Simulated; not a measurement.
Simulated. Plane-wave DFT: natural occupations of the f shells on orthogonalised atomic orbitals at the end of the run, rising, by spin; atoms or cell relaxed as the task says.

```
cell
1.0
     0.0000    0.0000    6.7240
    -3.7435    6.4839    0.0000
    -3.7435   -6.4839    0.0000
Eu P Mn
4 8 8
Direct
  0.0000 0.0000 0.0000
  0.0000 0.5000 0.0000
  0.0000 0.0000 0.5000
  0.0000 0.5000 0.5000
  0.6186 0.1692 0.3333
  0.2890 0.1656 0.3291
  0.2822 0.6667 0.3333
  0.2822 0.1667 0.8333
  0.2822 0.6667 0.8333
  0.7176 0.8369 0.1607
  0.7129 0.3364 0.1732
  0.7233 0.3287 0.6632
  0.6152 0.6667 0.3333
  0.6152 0.1667 0.8333
  0.6152 0.6667 0.8333
  0.3889 0.8307 0.1662
  0.3841 0.3356 0.1657
  0.3848 0.8333 0.6667
  0.3856 0.3261 0.6652
  0.7206 0.8323 0.6610
```

Starting moments (μB): Eu number 1 7.16, Eu number 2 7.16, Eu number 3 7.16, Eu number 4 7.16, Mn number 1 1.87, Mn number 2 1.87, Mn number 3 1.87, Mn number 4 1.87, Mn number 5 1.87, Mn number 6 1.87, Mn number 7 1.87, Mn number 8 4; others 0.

cell charge: 0 e
spin: collinear
scf start: atoms
lower state search: off
functional: PBEsol
wave cutoff: 420 eV
k mesh: 3, 3, 3
k shift: 0, 0, 0 mesh steps
gaussian smearing: 0.05 eV
task: relax atoms

How are the f shells occupied at the end?



```json
{"shell atom": "1", "shell element": "Eu", "shell spin": "up", "shell occupation 1 (e)": "0.9", "shell occupation 2 (e)": "0.91", "shell occupation 3 (e)": "0.95", "shell occupation 4 (e)": "0.96", "shell occupation 5 (e)": "0.96", "shell occupation 6 (e)": "0.97", "shell occupation 7 (e)": "0.99"}
{"shell atom": "1", "shell element": "Eu", "shell spin": "down", "shell occupation 1 (e)": "0", "shell occupation 2 (e)": "0", "shell occupation 3 (e)": "0.01", "shell occupation 4 (e)": "0.01", "shell occupation 5 (e)": "0.01", "shell occupation 6 (e)": "0.01", "shell occupation 7 (e)": "0.01"}
{"shell atom": "2", "shell element": "Eu", "shell spin": "up", "shell occupation 1 (e)": "0.93", "shell occupation 2 (e)": "0.93", "shell occupation 3 (e)": "0.95", "shell occupation 4 (e)": "0.95", "shell occupation 5 (e)": "0.95", "shell occupation 6 (e)": "0.97", "shell occupation 7 (e)": "0.99"}
{"shell atom": "2", "shell element": "Eu", "shell spin": "down", "shell occupation 1 (e)": "0", "shell occupation 2 (e)": "0", "shell occupation 3 (e)": "0.01", "shell occupation 4 (e)": "0.01", "shell occupation 5 (e)": "0.01", "shell occupation 6 (e)": "0.01", "shell occupation 7 (e)": "0.01"}
{"shell atom": "3", "shell element": "Eu", "shell spin": "up", "shell occupation 1 (e)": "0.9", "shell occupation 2 (e)": "0.91", "shell occupation 3 (e)": "0.95", "shell occupation 4 (e)": "0.96", "shell occupation 5 (e)": "0.96", "shell occupation 6 (e)": "0.97", "shell occupation 7 (e)": "0.99"}
{"shell atom": "3", "shell element": "Eu", "shell spin": "down", "shell occupation 1 (e)": "0", "shell occupation 2 (e)": "0", "shell occupation 3 (e)": "0.01", "shell occupation 4 (e)": "0.01", "shell occupation 5 (e)": "0.01", "shell occupation 6 (e)": "0.01", "shell occupation 7 (e)": "0.01"}
{"shell atom": "4", "shell element": "Eu", "shell spin": "up", "shell occupation 1 (e)": "0.9", "shell occupation 2 (e)": "0.91", "shell occupation 3 (e)": "0.95", "shell occupation 4 (e)": "0.96", "shell occupation 5 (e)": "0.96", "shell occupation 6 (e)": "0.97", "shell occupation 7 (e)": "0.99"}
{"shell atom": "4", "shell element": "Eu", "shell spin": "down", "shell occupation 1 (e)": "0", "shell occupation 2 (e)": "0", "shell occupation 3 (e)": "0.01", "shell occupation 4 (e)": "0.01", "shell occupation 5 (e)": "0.01", "shell occupation 6 (e)": "0.01", "shell occupation 7 (e)": "0.01"}
```

Caveats: 4f shell without a U, which puts 4f levels too near the Fermi level; the moment set at the start was not kept; occupations loosely converged; open f or d shells may hold a state above the lowest; the supercell is small.

Wall time of the runs: PBEsol single point (20 atoms), 17 s; PBEsol cell relaxation (2 runs, 5 atoms), 18 to 23 s each; PBEsol relaxation (20 atoms), 15 min. They ran on 8 threads of Arm Neoverse V2. Launch command: `dft run input.yaml --threads 8 --pin off --max-ram 14336MiB --backend cpu --events-out ev --progress --plain --runs-dir out`. The times give a sense of scale, and aren't a controlled comparison. The hosts were shared with other jobs. The program was a development build.
